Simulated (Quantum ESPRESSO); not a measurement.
# NdAs (P4/mmm) in Quantum ESPRESSO: reference runs

Aim: a first look at NdAs with PBE, on the cell as given, and energy against volume gives the equilibrium volume and stiffness.

Program: Quantum ESPRESSO 7.5. These are calculated values, not measurements. Logs are shortened: lines on timing, memory, paths and dates and some standing lists are left out, and cuts for length are marked.

### Step 1. The crystal as given

Symmetry: P4/mmm, No. 123, tetragonal system. The conventional cell has a = 3.884 Å, b = 3.884 Å, c = 3.277 Å, α = 90.00°, β = 90.00°, γ = 90.00°. Around Nd (site symmetry 4/mmm) lie 8 As at 3.20 Å and 2 Nd at 3.28 Å. As (site symmetry 4/mmm) is surrounded by 8 Nd at 3.20 Å and 2 As at 3.28 Å.

The cell comes from a database or a generator and needn't be the stable form of this composition.

### Step 2. Single point, PBE, collinear spin, ferromagnetic start

Contents of pw.in:

```
&CONTROL
  calculation = 'scf'
  prefix = 'pwscf'
  outdir = './tmp'
  pseudo_dir = './pseudo'
  tprnfor = .true.
  tstress = .true.
  disk_io = 'nowf'
/
&SYSTEM
  ibrav = 0
  nat = 2
  ntyp = 2
  ecutwfc = 55
  ecutrho = 440
  nbnd = 19
  occupations = 'smearing'
  smearing = 'fd'
  degauss = 0.00367493
  nspin = 2
  starting_magnetization(1) = 0.2143
  starting_magnetization(2) = 0
/
&ELECTRONS
  conv_thr = 4d-10
  electron_maxstep = 120
  mixing_beta = 0.3
/
ATOMIC_SPECIES
Nd   144.2420 Nd.paw.z_14.atompaw.wentzcovitch.v1.2.upf
As    74.9216 As.pbe-n-rrkjus_psl.0.2.UPF
CELL_PARAMETERS angstrom
   3.8838100000    0.0000000000    0.0000000000
   0.0000000000    3.8838100000    0.0000000000
   0.0000000000    0.0000000000    3.2766250000
ATOMIC_POSITIONS crystal
Nd     0.0000000000    0.0000000000    0.0000000000
As     0.5000000000    0.5000000000    0.5000000000
K_POINTS automatic
7 7 8 0 0 0
```

Potentials or basis: SSSP 1.3 efficiency PBE.

Launch:

```
> OMP_NUM_THREADS=1 pw.x -in pw.in > pw.out
```

pw.out:

```text
This program is part of the open-source Quantum ESPRESSO suite
     for quantum simulation of materials; please cite
         "P. Giannozzi et al., J. Phys.:Condens. Matter 21 395502 (2009);
         "P. Giannozzi et al., J. Phys.:Condens. Matter 29 465901 (2017);
         "P. Giannozzi et al., J. Chem. Phys. 152 154105 (2020);
     in publications or presentations arising from this work. More details at

     file Nd.paw.z_14.atompaw.wentzcovitch.v1.2.upf: wavefunction(s)  6S 0P 5D 0D 0F renormalized
     Message from routine setup:
     using ibrav=0 with symmetry is DISCOURAGED, use correct ibrav instead

     G-vector sticks info
     --------------------
     sticks:   dense  smooth     PW     G-vecs:    dense   smooth      PW
     Sum        1885     949    293                52005    18409    3029

     Using Slab Decomposition

     bravais-lattice index     =            0
     lattice parameter (alat)  =       7.3393  a.u.
     unit-cell volume          =     333.5334 (a.u.)^3
     number of atoms/cell      =            2
     number of atomic types    =            2
     number of electrons       =        19.00
     number of Kohn-Sham states=           19
     kinetic-energy cutoff     =      55.0000  Ry
     charge density cutoff     =     440.0000  Ry
     scf convergence threshold =      4.0E-10
     mixing beta               =       0.3000
     number of iterations used =            8  plain     mixing
     Exchange-correlation= PBE
                           (   1   4   3   4   0   0   0)

     celldm(1)=   7.339337  celldm(2)=   0.000000  celldm(3)=   0.000000
     celldm(4)=   0.000000  celldm(5)=   0.000000  celldm(6)=   0.000000

     crystal axes: (cart. coord. in units of alat)
               a(1) = (   1.000000   0.000000   0.000000 )
               a(2) = (   0.000000   1.000000   0.000000 )
               a(3) = (   0.000000   0.000000   0.843663 )

     reciprocal axes: (cart. coord. in units 2 pi/alat)
               b(1) = (  1.000000  0.000000  0.000000 )
               b(2) = (  0.000000  1.000000  0.000000 )
               b(3) = (  0.000000  0.000000  1.185308 )

     PseudoPot. # 1 for Nd read from file:
     Nd.paw.z_14.atompaw.wentzcovitch.v1.2.upf
     Pseudo is Projector augmented-wave + core cor, Zval = 14.0
     Generated using ATOMPAW code
     Shape of augmentation charge: BESSEL
     Using radial grid of 1105 points,  8 beta functions with:
                l(1) =   0
                l(2) =   0
                l(3) =   1
                l(4) =   1
                l(5) =   2
                l(6) =   2
                l(7) =   3
                l(8) =   3
     Q(r) pseudized with 0 coefficients

     PseudoPot. # 2 for As read from file:
     As.pbe-n-rrkjus_psl.0.2.UPF
     Pseudo is Ultrasoft + core correction, Zval =  5.0
     Generated using "atomic" code by A. Dal Corso  v.5.0.99 svn rev. 10869
     Using radial grid of 1209 points,  4 beta functions with:
                l(1) =   0
                l(2) =   0
                l(3) =   1
                l(4) =   1
     Q(r) pseudized with 0 coefficients

     atomic species   valence    mass     pseudopotential
     Nd               14.00   144.24200     Nd( 1.00)
     As                5.00    74.92160     As( 1.00)

     Starting magnetic structure
     atomic species   magnetization
     Nd              0.214
     As              0.000

     16 Sym. Ops., with inversion, found

   Cartesian axes

     site n.     atom                  positions (alat units)
         1        Nd     tau(   1) = (   0.0000000   0.0000000   0.0000000  )
         2        As     tau(   2) = (   0.5000000   0.5000000   0.4218313  )

     number of k points=    50  Fermi-Dirac smearing, width (Ry)=  0.0037
                       cart. coord. in units 2pi/alat
        k(    1) = (   0.0000000   0.0000000   0.0000000), wk =   0.0025510
        k(    2) = (   0.0000000   0.0000000   0.1481635), wk =   0.0051020
        k(    3) = (   0.0000000   0.0000000   0.2963270), wk =   0.0051020
        k(    4) = (   0.0000000   0.0000000   0.4444905), wk =   0.0051020
        k(    5) = (   0.0000000   0.0000000  -0.5926540), wk =   0.0025510
        k(    6) = (   0.0000000   0.1428571   0.0000000), wk =   0.0102041
[... 42 lines left out ...]
        k(   49) = (   0.4285714   0.4285714   0.4444905), wk =   0.0204082
        k(   50) = (   0.4285714   0.4285714  -0.5926540), wk =   0.0102041

     Dense  grid:    52005 G-vectors     FFT dimensions: (  50,  50,  45)

     Smooth grid:    18409 G-vectors     FFT dimensions: (  36,  36,  30)

     Generating pointlists ...
     new r_m :   0.3396 (alat units)  2.4927 (a.u.) for type    1
     new r_m :   0.3396 (alat units)  2.4927 (a.u.) for type    2

     Initial potential from superposition of free atoms

     starting charge      18.9936, renormalised to      19.0000
     Starting wfcs are   36 randomized atomic wfcs

[... 75 lines left out ...]

     total energy              =    -555.74680305 Ry
     estimated scf accuracy    <       0.00101483 Ry

     total magnetization       =     3.54 Bohr mag/cell
     absolute magnetization    =     3.79 Bohr mag/cell

     iteration #  9     ecut=    55.00 Ry     beta= 0.30
     Davidson diagonalization with overlap
     ethr =  5.34E-06,  avg # of iterations =  4.0

     total energy              =    -555.75151946 Ry
     estimated scf accuracy    <       0.00123634 Ry

     total magnetization       =     3.57 Bohr mag/cell
     absolute magnetization    =     3.82 Bohr mag/cell

     iteration # 10     ecut=    55.00 Ry     beta= 0.30
     Davidson diagonalization with overlap
     ethr =  5.34E-06,  avg # of iterations =  1.6

     total energy              =    -555.75164631 Ry
     estimated scf accuracy    <       0.00003033 Ry

     total magnetization       =     3.53 Bohr mag/cell
     absolute magnetization    =     3.78 Bohr mag/cell

     iteration # 11     ecut=    55.00 Ry     beta= 0.30
     Davidson diagonalization with overlap
     ethr =  1.60E-07,  avg # of iterations =  3.4

     total energy              =    -555.75177464 Ry
     estimated scf accuracy    <       0.00009775 Ry

     total magnetization       =     3.52 Bohr mag/cell
     absolute magnetization    =     3.78 Bohr mag/cell
[... 31 lines left out ...]
     iteration # 15     ecut=    55.00 Ry     beta= 0.30
     Davidson diagonalization with overlap
     ethr =  5.57E-09,  avg # of iterations =  1.9

     total energy              =    -555.75184452 Ry
     estimated scf accuracy    <       0.00000004 Ry

     total magnetization       =     3.54 Bohr mag/cell
     absolute magnetization    =     3.79 Bohr mag/cell

     iteration # 16     ecut=    55.00 Ry     beta= 0.30
     Davidson diagonalization with overlap
     ethr =  2.17E-10,  avg # of iterations =  4.6

     total energy              =    -555.75184471 Ry
     estimated scf accuracy    <       0.00000015 Ry

     total magnetization       =     3.54 Bohr mag/cell
     absolute magnetization    =     3.79 Bohr mag/cell

     iteration # 17     ecut=    55.00 Ry     beta= 0.30
     Davidson diagonalization with overlap
     ethr =  2.17E-10,  avg # of iterations =  2.0

     total energy              =    -555.75184474 Ry
     estimated scf accuracy    <          2.9E-09 Ry

     total magnetization       =     3.54 Bohr mag/cell
     absolute magnetization    =     3.79 Bohr mag/cell

     iteration # 18     ecut=    55.00 Ry     beta= 0.30
     Davidson diagonalization with overlap
     ethr =  1.55E-11,  avg # of iterations =  4.3

     total energy              =    -555.75184473 Ry
     estimated scf accuracy    <          4.2E-09 Ry

     total magnetization       =     3.54 Bohr mag/cell
     absolute magnetization    =     3.79 Bohr mag/cell

     iteration # 19     ecut=    55.00 Ry     beta= 0.30
     Davidson diagonalization with overlap
     ethr =  1.55E-11,  avg # of iterations =  3.4

     total energy              =    -555.75184475 Ry
     estimated scf accuracy    <          3.7E-09 Ry

     total magnetization       =     3.54 Bohr mag/cell
     absolute magnetization    =     3.79 Bohr mag/cell

     iteration # 20     ecut=    55.00 Ry     beta= 0.30
     Davidson diagonalization with overlap
     ethr =  1.55E-11,  avg # of iterations =  1.1

     total energy              =    -555.75184475 Ry
     estimated scf accuracy    <          8.2E-10 Ry

     total magnetization       =     3.54 Bohr mag/cell
     absolute magnetization    =     3.79 Bohr mag/cell

     iteration # 21     ecut=    55.00 Ry     beta= 0.30
     Davidson diagonalization with overlap
     ethr =  4.32E-12,  avg # of iterations =  3.0

     total energy              =    -555.75184475 Ry
     estimated scf accuracy    <          7.8E-10 Ry

     total magnetization       =     3.54 Bohr mag/cell
     absolute magnetization    =     3.79 Bohr mag/cell

     iteration # 22     ecut=    55.00 Ry     beta= 0.30
     Davidson diagonalization with overlap
     ethr =  4.10E-12,  avg # of iterations =  1.0

     Magnetic moment per site  (integrated on atomic sphere of radius R)
     atom   1 (R=0.340)  charge= 11.7992  magn=  3.4477
     atom   2 (R=0.340)  charge=  4.3540  magn= -0.1207

     End of self-consistent calculation

     Number of k-points >= 100: set verbosity='high' to print the bands.

     the Fermi energy is    11.4647 ev

!    total energy              =    -555.75184475 Ry
     estimated scf accuracy    <          1.4E-10 Ry
     smearing contrib. (-TS)   =      -0.00227272 Ry
     internal energy E=F+TS    =    -555.74957203 Ry

     The total energy is F=E-TS. E is the sum of the following terms:
     one-electron contribution =     -21.90616262 Ry
     hartree contribution      =      25.61945006 Ry
     xc contribution           =     -23.52364219 Ry
     ewald contribution        =    -106.20255257 Ry
     one-center paw contrib.   =    -429.73666471 Ry

     total magnetization       =     3.54 Bohr mag/cell
     absolute magnetization    =     3.79 Bohr mag/cell

     convergence has been achieved in  22 iterations

     Forces acting on atoms (cartesian axes, Ry/au):

     atom    1 type  1   force =     0.00000000    0.00000000    0.00000000
     atom    2 type  2   force =     0.00000000    0.00000000    0.00000000

     Total force =     0.000000     Total SCF correction =     0.000000

     Computing stress (Cartesian axis) and pressure

          total   stress  (Ry/bohr**3)                   (kbar)     P=      -13.38
  -0.00013294   0.00000000   0.00000000          -19.56        0.00        0.00
   0.00000000  -0.00013294   0.00000000            0.00      -19.56        0.00
   0.00000000   0.00000000  -0.00000698            0.00        0.00       -1.03

=------------------------------------------------------------------------------=
   JOB DONE.
=------------------------------------------------------------------------------=
```

It took 1.9 min on 1 thread of Intel Xeon 6975P-C (Granite Rapids), shared host; peak memory 0.61 GiB.

What came out:

| Quantity | Value |
| --- | --- |
| Free energy | -7561.3891 eV |
| Pressure | -1.3 GPa |
| Band gap on the k mesh | none (metal or under the smearing width) |
| Net moment | 3.54 μB per cell |
| Absolute moment | 3.79 μB per cell |
| Site moments | Nd +3.45; As -0.12 μB |
| Valence electrons inside the program's atomic spheres | Nd 11.80; As 4.35 |

Caveat: the magnetic or orbital state may not be the lowest; spin-orbit coupling is left out, which moves the levels of the heavy elements; without U or exact exchange the f levels are misplaced, which can close gaps and shift moments and volumes.

### Step 3. Single point, PBE, collinear spin, ferromagnetic start, 23.23 Å³/atom

Changes to pw.in since step 2:

```diff
@@ -32,5 +32,5 @@
 CELL_PARAMETERS angstrom
-   3.8838100000    0.0000000000    0.0000000000
-   0.0000000000    3.8838100000    0.0000000000
-   0.0000000000    0.0000000000    3.2766250000
+   3.8045263249    0.0000000000    0.0000000000
+   0.0000000000    3.8045263249    0.0000000000
+   0.0000000000    0.0000000000    3.2097363335
 ATOMIC_POSITIONS crystal
```

Potentials or basis: SSSP 1.3 efficiency PBE.

Launch:

```
> OMP_NUM_THREADS=1 pw.x -in pw.in > pw.out
```

Run time: 1.8 min. Hardware: 1 thread of Intel Xeon 6975P-C (Granite Rapids), shared host; peak memory 0.58 GiB.

Results (log left out):

```yaml
Free_energy: -7561.3802 eV
Pressure: 2.5 GPa
Band_gap_on_the_k_mesh: none (metal or under the smearing width)
Net_moment: 3.49 μB per cell
Absolute_moment: 3.76 μB per cell
Site_moments: Nd +3.40; As -0.13 μB
Valence_electrons_inside_the_program's_atomic_spheres: Nd 11.74; As 4.29
```

Caveat: the magnetic or orbital state may not be the lowest; spin-orbit coupling is left out, which moves the levels of the heavy elements; without U or exact exchange the f levels are misplaced, which can close gaps and shift moments and volumes.

### Step 4. Single point, PBE, collinear spin, ferromagnetic start, 23.72 Å³/atom

Changes to pw.in since step 3:

```diff
@@ -32,5 +32,5 @@
 CELL_PARAMETERS angstrom
-   3.8045263249    0.0000000000    0.0000000000
-   0.0000000000    3.8045263249    0.0000000000
-   0.0000000000    0.0000000000    3.2097363335
+   3.8313196466    0.0000000000    0.0000000000
+   0.0000000000    3.8313196466    0.0000000000
+   0.0000000000    0.0000000000    3.2323408552
 ATOMIC_POSITIONS crystal
```

Launch:

```
> OMP_NUM_THREADS=1 pw.x -in pw.in > pw.out
```

Run time: 1.8 min. Hardware: 1 thread of Intel Xeon 6975P-C (Granite Rapids), shared host; peak memory 0.59 GiB.

It converged, with:

```yaml
Free_energy: -7561.3910 eV
Pressure: 1.1 GPa
Band_gap_on_the_k_mesh: none (metal or under the smearing width)
Net_moment: 3.51 μB per cell
Absolute_moment: 3.77 μB per cell
Site_moments: Nd +3.42; As -0.13 μB
Valence_electrons_inside_the_program's_atomic_spheres: Nd 11.76; As 4.31
```

Caveat: the magnetic or orbital state may not be the lowest; spin-orbit coupling is left out, which moves the levels of the heavy elements; without U or exact exchange the f levels are misplaced, which can close gaps and shift moments and volumes.

### Step 5. Single point, PBE, collinear spin, ferromagnetic start, 24.22 Å³/atom

Changes to pw.in since step 4:

```diff
@@ -32,5 +32,5 @@
 CELL_PARAMETERS angstrom
-   3.8313196466    0.0000000000    0.0000000000
-   0.0000000000    3.8313196466    0.0000000000
-   0.0000000000    0.0000000000    3.2323408552
+   3.8577433757    0.0000000000    0.0000000000
+   0.0000000000    3.8577433757    0.0000000000
+   0.0000000000    0.0000000000    3.2546335656
 ATOMIC_POSITIONS crystal
```

Launch:

```
> OMP_NUM_THREADS=1 pw.x -in pw.in > pw.out
```

It took 1.9 min on 1 thread of Intel Xeon 6975P-C (Granite Rapids), shared host; peak memory 0.6 GiB.

Results (log left out):

```
Free energy                                           : -7561.3937 eV
Pressure                                              : -0.2 GPa
Band gap on the k mesh                                : none (metal or under the smearing width)
Net moment                                            : 3.52 μB per cell
Absolute moment                                       : 3.78 μB per cell
Site moments                                          : Nd +3.43; As -0.12 μB
Valence electrons inside the program's atomic spheres : Nd 11.78; As 4.33
```

Caveat: the magnetic or orbital state may not be the lowest; spin-orbit coupling is left out, which moves the levels of the heavy elements; without U or exact exchange the f levels are misplaced, which can close gaps and shift moments and volumes.

### Step 6. Single point, PBE, collinear spin, ferromagnetic start, 24.71 Å³/atom

Changes to pw.in since step 5:

```diff
@@ -32,5 +32,5 @@
 CELL_PARAMETERS angstrom
-   3.8577433757    0.0000000000    0.0000000000
-   0.0000000000    3.8577433757    0.0000000000
-   0.0000000000    0.0000000000    3.2546335656
+   3.8838100000    0.0000000000    0.0000000000
+   0.0000000000    3.8838100000    0.0000000000
+   0.0000000000    0.0000000000    3.2766250000
 ATOMIC_POSITIONS crystal
```

Potentials or basis: SSSP 1.3 efficiency PBE.

Launch:

```
> OMP_NUM_THREADS=1 pw.x -in pw.in > pw.out
```

It took 2 min on 1 thread of Intel Xeon 6975P-C (Granite Rapids), shared host; peak memory 0.61 GiB.

The run converged. Its results:

```
Free energy                                           : -7561.3891 eV
Pressure                                              : -1.3 GPa
Band gap on the k mesh                                : none (metal or under the smearing width)
Net moment                                            : 3.54 μB per cell
Absolute moment                                       : 3.79 μB per cell
Site moments                                          : Nd +3.45; As -0.12 μB
Valence electrons inside the program's atomic spheres : Nd 11.80; As 4.35
```

Caveat: the magnetic or orbital state may not be the lowest; spin-orbit coupling is left out, which moves the levels of the heavy elements; without U or exact exchange the f levels are misplaced, which can close gaps and shift moments and volumes.

### Step 7. Single point, PBE, collinear spin, ferromagnetic start, 25.21 Å³/atom

Changes to pw.in since step 6:

```diff
@@ -32,5 +32,5 @@
 CELL_PARAMETERS angstrom
-   3.8838100000    0.0000000000    0.0000000000
-   0.0000000000    3.8838100000    0.0000000000
-   0.0000000000    0.0000000000    3.2766250000
+   3.9095313456    0.0000000000    0.0000000000
+   0.0000000000    3.9095313456    0.0000000000
+   0.0000000000    0.0000000000    3.2983251357
 ATOMIC_POSITIONS crystal
```

Launch:

```
> OMP_NUM_THREADS=1 pw.x -in pw.in > pw.out
```

It took 1.9 min on 1 thread of Intel Xeon 6975P-C (Granite Rapids), shared host; peak memory 0.62 GiB.

It converged, with:

| Item | Value |
| --- | --- |
| Free energy | -7561.3777 eV |
| Pressure | -2.4 GPa |
| Band gap on the k mesh | none (metal or under the smearing width) |
| Net moment | 3.55 μB per cell |
| Absolute moment | 3.80 μB per cell |
| Site moments | Nd +3.46; As -0.12 μB |
| Valence electrons inside the program's atomic spheres | Nd 11.82; As 4.38 |

Caveat: the magnetic or orbital state may not be the lowest; spin-orbit coupling is left out, which moves the levels of the heavy elements; without U or exact exchange the f levels are misplaced, which can close gaps and shift moments and volumes.

### Step 8. Equation of state, PBE, collinear spin, ferromagnetic start

Potentials or basis: SSSP 1.3 efficiency PBE.

No new run: the results of the series are fitted here.

What came out:

- Equilibrium volume: 24.14 Å³/atom
- Bulk modulus at fixed shape and positions: 59 GPa
- Pressure derivative of the bulk modulus: 4.0 (rough: it moves with the points fitted)

Energy against volume, from the lowest point:
```csv
volume (Å³/atom),energy (meV/atom)
23.230,6.78
23.724,1.35
24.218,0.00
24.712,2.34
25.207,8.01
```

Caveat: the magnetic or orbital state may not be the lowest; the cell was scaled at fixed shape and fractional positions, which overstates the stiffness of a crystal with free parameters, most of all of layers and chains; spin-orbit coupling is left out, which moves the levels of the heavy elements; without U or exact exchange the f levels are misplaced, which can close gaps and shift moments and volumes.
